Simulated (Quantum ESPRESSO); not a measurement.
Wanted: the native input for a Quantum ESPRESSO 7.5 run.

- Task: single point
- Functional: PBE0
- Potentials or basis: PseudoDojo 0.4.1 SR PBE standard
- Cutoff: 1361 eV
- Density cutoff: 5442 eV
- k mesh: 3 × 3 × 2
- Occupations: fermi-dirac, width 0.05 eV
- Spin: no spin polarisation
- q mesh for exact exchange: 3 × 3 × 2
- Cutoff for exact exchange: 2721.14 eV
- Mixing beta: 0.5
- Most SCF iterations: 120
- SCF threshold: 1e-07 Ry

Crystal: Lu.

```
CELL_PARAMETERS angstrom
3.50310 0.00000 0.00000
-1.75155 3.03377 0.00000
0.00000 0.00000 5.55090
ATOMIC_POSITIONS crystal
Lu 0.66667 0.33333 0.75000
Lu 0.33333 0.66667 0.25000
```

One way to write it, as run:

pw.in

```
&CONTROL
  calculation = 'scf'
  prefix = 'pwscf'
  outdir = './tmp'
  pseudo_dir = './pseudo'
  tprnfor = .true.
  disk_io = 'nowf'
/
&SYSTEM
  ibrav = 0
  A = 3.5031
  nat = 2
  ntyp = 1
  ecutwfc = 100
  nbnd = 32
  input_dft = 'pbe0'
  occupations = 'smearing'
  smearing = 'fd'
  degauss = 0.00367493
  nqx1 = 3
  nqx2 = 3
  nqx3 = 2
  ecutfock = 200
/
&ELECTRONS
  conv_thr = 1d-07
  electron_maxstep = 120
  mixing_beta = 0.5
  adaptive_thr = .true.
/
ATOMIC_SPECIES
Lu   174.9668 Lu.upf
CELL_PARAMETERS alat
   1.0000000000    0.0000000000    0.0000000000
  -0.5000000000    0.8660254038    0.0000000000
   0.0000000000    0.0000000000    1.5845679541
ATOMIC_POSITIONS alat
Lu     0.5000000000    0.2886751346    1.1884259656
Lu    -0.0000000001    0.5773502692    0.3961419885
K_POINTS automatic
3 3 2 0 0 0
```

Potentials or basis: PseudoDojo 0.4.1 SR PBE standard.

The run is started by

```console
$ OMP_NUM_THREADS=1 mpirun -n 2 pw.x -in pw.in > pw.out
```

Results of the run:

| Quantity | Value |
| --- | --- |
| Band gap on the k mesh | none (metal or under the smearing width) |

Caveat: the k mesh is coarse (spacing up to 0.69 Å⁻¹), so the values aren't converged, least of all with exact exchange; the mesh is coarse for exact exchange, which widens gaps.

Wall time 12 min on 2 MPI ranks on Arm Neoverse V1, with other jobs on the host, peak memory 0.58 GiB a rank.
